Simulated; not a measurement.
The system is EuMg2Sb2.

```xyz
5
Lattice="4.6950 0.0000 0.0000 -2.3475 4.0660 0.0000 0.0000 0.0000 7.7240" Properties=species:S:1:pos:R:3 pbc="T T T"
Eu    0.0000    0.0000    0.0000
Sb    0.0000    2.7107    1.9534
Sb    2.3475    1.3553    5.7706
Mg    2.3475    1.3553    2.8517
Mg    0.0000    2.7107    4.8723
```

Base run:

- Program: an electronic-structure code
- Functional: PBE
- Potentials or basis: built-in PAW
- Cutoff: 420 eV (not typed: the program's choice for these potentials)
- k mesh: 7 × 7 × 4
- Occupations: gaussian, width 0.015 eV
- Spin: collinear spin, ferromagnetic start
- Starting moments: [7.0, 0.0, 0.0, 0.0, 0.0] μB

Its results: band gap on the k mesh none (metal or under the smearing width); pressure 0.4 GPa; net moment 7.00 μB per cell; site moments Eu +6.87; Sb -0.02; Mg -0.00 μB; largest force 0.136 eV/Å.

**Question.** The run is repeated on the same cell with these changes: functional from PBE to r2SCAN; cutoff from 420 eV (not typed: the program's choice for these potentials) to 500 eV (not typed: the program's choice for these potentials); occupations from gaussian, width 0.015 eV to fermi-dirac, width 0.05 eV. What comes out?

**Answer.** Band gap on the k mesh 0.13 eV, indirect (least direct gap 0.34 eV); pressure 0.1 GPa; net moment 7.00 μB per cell; site moments Eu +6.92; Sb -0.03; Mg -0.01 μB; largest force 0.033 eV/Å.

Caveats: spin-orbit coupling is left out, which moves the levels of the heavy elements; a cell with one magnetic atom can't hold antiferromagnetic order, which such compounds often take; without U or exact exchange the f levels are misplaced, which can close gaps and shift moments and volumes; the magnetic or orbital state may not be the lowest (some runs); the k mesh misses the band edges, so the gap on the mesh is wider than the one along the path (some runs); the PAW data sets come from PBE, with cores solved anew for the run's functional, which leaves a small shift of forces and pressure (some runs).

Wall times with 5 atoms in the input: PBE single point, 11 s on 2 threads of Intel Xeon 6975P-C (Granite Rapids); r2SCAN band structure, 28 s on 2 threads of AMD EPYC 9R45 (Zen 5). Launch command: `dft run input.yaml --threads 2 --pin off --max-ram 5632MiB --backend cpu --events-out ev --progress --plain --runs-dir out`. This isn't a like-for-like benchmark. The hosts were shared, so the times are rough. The program was a development build.
